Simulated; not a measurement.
A (100) slab of TiAu (Pm-3m (No. 221)), 8 planes, outer planes Au (top) and Ti (bottom), with 8 atoms (Ti4Au4) in a surface cell of A = 10.354 Å², as cut from the bulk:

```xyz
8
Lattice="3.2178 0.0000 0.0000 0.0000 3.2178 0.0000 0.0000 0.0000 26.2624" Properties=species:S:1:pos:R:3 pbc="T T T"
Ti    1.6089    1.6089    7.5000
Au    0.0000    0.0000    9.1089
Ti    1.6089    1.6089   10.7178
Au    0.0000    0.0000   12.3268
Ti    1.6089    1.6089   13.9357
Au    0.0000    0.0000   15.5446
Ti    1.6089    1.6089   17.1535
Au    0.0000    0.0000   18.7624
```

Method: DFT PBEsol, scalar-relativistic, plane waves, PAW. Cutoff 420 eV; k points 11×11×1 on the computed 8-atom cell (Γ-centred); Gaussian smearing, width 0.10 eV; no spin polarisation. A dipole correction removes the field between periodic images along c.

Against the same 8 atoms in the bulk, the slab as cut lies 2.715 eV higher and the relaxed slab 2.524 eV higher.

Task: Work out the surface energy before and after relaxation.

Result: The slab has two faces, so γ = (E_slab − N·E_bulk)/(2A), the mean of both. As cut: 2.715/(2 × 10.354) = 0.1311 eV/Å², and 1 eV/Å² = 16.02 J/m², so γ = 2.10 J/m². Relaxed: 2.524/(2 × 10.354) = 0.1219 eV/Å² = 1.95 J/m². Relaxation recovers 7 % of the cost of cutting.

Task: What is the ideal work of this cut, per area?

Result: Griffith's ideal work is 2γ: 4.20 J/m² if the new faces stay rigid, 3.91 J/m² if they relax. One thickness was run, 8 planes, so γ can still shift with it.

Spin polarisation was left out, and a magnetic state may lie lower.

Wall time of the runs, where recorded: PBEsol single point (2 runs, 2 to 8 atoms), 1.6 to 38 s each on one thread (processor not recorded); PBEsol cell relaxation (2 atoms), 21 s on one thread of Arm Neoverse V2; PBEsol relaxation (8 atoms), 5.4 min on one thread (processor not recorded). The times give a sense of scale, and aren't a controlled comparison. Some hosts were shared, so the times are rough. The program was a development build.
